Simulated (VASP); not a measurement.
Runs of VASP 6.6.1 on ScAs. It takes space group Fm-3m (No. 225, cubic). Conventional cell: a = 5.485 Å, b = 5.485 Å, c = 5.485 Å, α = 90.00°, β = 90.00°, γ = 90.00°. Sc (site symmetry m-3m) is surrounded by 6 As at 2.74 Å. Around As (site symmetry m-3m) lie 6 Sc at 2.74 Å. 

| task | level | cell | k mesh | cutoff (eV) | exchange at q = 0 | grid for exact exchange (PRECFOCK) | screening parameter | gap on the mesh (eV) | pressure (GPa) |
| --- | --- | --- | --- | --- | --- | --- | --- | --- | --- |
| single point | PBE | Fm-3m, 20.62 Å³/atom | 8 × 8 × 8 | 520 | - | - | - | none | (a) |
| single point | PBE | Fm-3m, 20.51 Å³/atom | 8 × 8 × 8 | 520 | - | - | - | none | 0.8 |
| single point | HSE06 | Fm-3m, 20.51 Å³/atom | 6 × 6 × 6 | 520 | truncated | Normal | 0.2079 1/A | none | -0.2 |
| relaxation of cell and atoms | PBE | relaxed | 8 × 8 × 8 | 600 | - | - | - | none | 0.0 |

Alike in all rows: potentials or basis VASP PAW PBE potentials, release 64 (Sc_sv, As); no spin polarisation; smearing fermi-dirac 0.02 eV.

Q: Fill in the values left out.

A: (a) 0.3.

Caveats: the PAW data sets were made with another functional, which shifts forces and pressure a little (some runs).

A k mesh can miss the band edges, and the runs leave out spin-orbit coupling on As.

A gap of «none» marks a metal or a gap under the smearing width.

Wall time of the runs with 2 atoms in the input: PBE single point (2 runs), 12 to 14 s each; PBE cell relaxation, 26 s; HSE06 single point, 23 min. They ran on one MPI rank of Intel Xeon Platinum 8488C (Sapphire Rapids). Launch command: `mpirun -np 1 vasp_std > vasp.out`. Each time covers all that its run computed. The hosts were shared, so the times are rough.
